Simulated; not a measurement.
Runs of the program on WS2. The cell holds a slab with vacuum, 6 atoms: a = 3.183 Å, b = 3.183 Å, c = 23.669 Å, α = 90.00°, β = 90.00°, γ = 120.00°.

| task | level | cutoff (eV) | basis error allowed | gap on the mesh (eV) | largest force (eV/Å) |
| --- | --- | --- | --- | --- | --- |
| single point | PBEsol | 283 | 0.001 eV/atom | 1.65 | 0.11 |
| band structure | LDA | 260 | 0.002 eV/atom | 1.62 | (a) |
| band structure | r2SCAN | 259 | 0.002 eV/atom | 1.76 | 0.01 |
| band structure | PBEsol | 259 | 0.002 eV/atom | 1.65 | 0.11 |

Alike in all rows: potentials or basis all-electron LAPW, scalar-relativistic; no spin polarisation; cell as given; k mesh 10 × 10 × 2; smearing fermi-dirac 0.05 eV.

Q: Fill in the values left out.

A: (a) 0.39.

Caveats: spin-orbit coupling is left out, which moves the levels of the heavy elements.

A k mesh can miss the band edges, and the runs leave out spin-orbit coupling on W.

Not every run made on this cell is shown here.

Timing: 4 timed runs behind this (inputs of 6 atoms) took 38 to 61 s of wall time each, on 4 threads of Arm Neoverse V1 or Intel Xeon Platinum 8259CL (Skylake/Cascade Lake). The hosts were shared with other jobs. The program was a development build.
